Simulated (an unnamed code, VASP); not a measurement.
**Two plane-wave programs on BP**

Contents of POSCAR:

```
BP
1.0
    0.0000000000      2.2154161956      2.2946921207
    2.2946921207      0.0000000000      2.2946921207
    2.2946921207      2.2154161956      0.0000000000
B P
1 1
Direct
    0.0142179041     -0.0142179041     -0.0142179041
    0.7450378794      0.7549621206      0.7549621206
```

The input INCAR.step1:

```
SYSTEM = BP
  PREC = Accurate
  ENCUT = 520
  ISMEAR = 0
  SIGMA = 0.05
  LREAL = .False.
  LASPH = .True.
  NELM = 80
  NBANDS = 11
  GGA = PE
  ALGO = Normal
  EDIFF = 1E-4
  LWAVE = .True.
  LCHARG = .False.
```

The input INCAR.step2:

```
SYSTEM = BP
  PREC = Accurate
  ENCUT = 520
  EDIFF = 1E-6
  ISMEAR = 0
  SIGMA = 0.05
  LREAL = .False.
  LASPH = .True.
  NELM = 80
  ALGO = Normal
  ISIF = 2
  LWAVE = .False.
  LCHARG = .False.
  METAGGA = R2SCAN
  LMIXTAU = .True.
  NBANDS = 11
  ISTART = 1
```

The input KPOINTS:

```
Automatic mesh
0
Gamma
  10 10 10
  0 0 0
```

Input for the unnamed code:

```yaml
crystal:
  lattice:
    - [0.0, 2.2154161956, 2.2946921207]
    - [2.2946921207, 0.0, 2.2946921207]
    - [2.2946921207, 2.2154161956, 0.0]
  atoms:
    - { symbol: B, position: [0.0142179041, -0.0142179041, -0.0142179041] }
    - { symbol: P, position: [0.7450378794, 0.7549621206, 0.7549621206] }
basis:
  ecutwfc: 520.0
kpoints:
  mp_grid: { grid: [10, 10, 10] }
hamiltonian:
  xc: r2scan
scf:
  occupations: { method: gaussian, width: 0.05 }
output:
  forces: true
  stress: true
  eigenvalues: true
```

Change from the starting cell: mode 4 frozen in at -0.065 Å, strain +e along z and -e/2 along x and y -0.0233.

Alike in both runs: task single point; functional r2SCAN; k mesh 10 × 10 × 10; occupations gaussian, width 0.05 eV; no spin polarisation.

|  | VASP | unnamed code |
| --- | --- | --- |
| version | VASP 6.6.1 | unnamed code |
| potentials or method | VASP PAW PBE potentials, release 64 (B, P) | scalar-relativistic, plane waves, PAW |
| plane-wave cutoff (eV) | 520 | 520 |
| valence electrons in the cell | 8 | 8 |

VASP gave:

- gap on the k mesh at the Fermi level (eV): 0.29
- least direct gap on the mesh (eV): 2.31
- pressure (GPa): 0.3
- largest component of the traceless stress (GPa): 6.66
- rms of the force components (eV/Å): 0.986

**Question.** Estimate the unnamed code's values.

**Answer.** gap on the k mesh at the Fermi level (eV): 0.26; least direct gap on the mesh (eV): 2.28; pressure (GPa): 0.8; largest component of the traceless stress (GPa): 6.63; rms of the force components (eV/Å): 0.988.

Atom by atom the forces differ by 0.002 eV/Å (rms over components).

Caveats: the PAW data sets were made with another functional, which shifts forces and pressure a little (VASP). A k mesh can miss the band edges.

Time and hardware:

- unnamed code: 6.6 s of wall time on 1 thread of an Intel Xeon 6975P-C (Granite Rapids), started by `dft run input.yaml --threads 1 --pin off --max-ram 2048MiB --backend cpu --events-out ev --progress --plain --runs-dir out`.

Each run was timed once on a shared host, so it is rough. A run may also have computed things that aren't shown. The unnamed code was a development build.
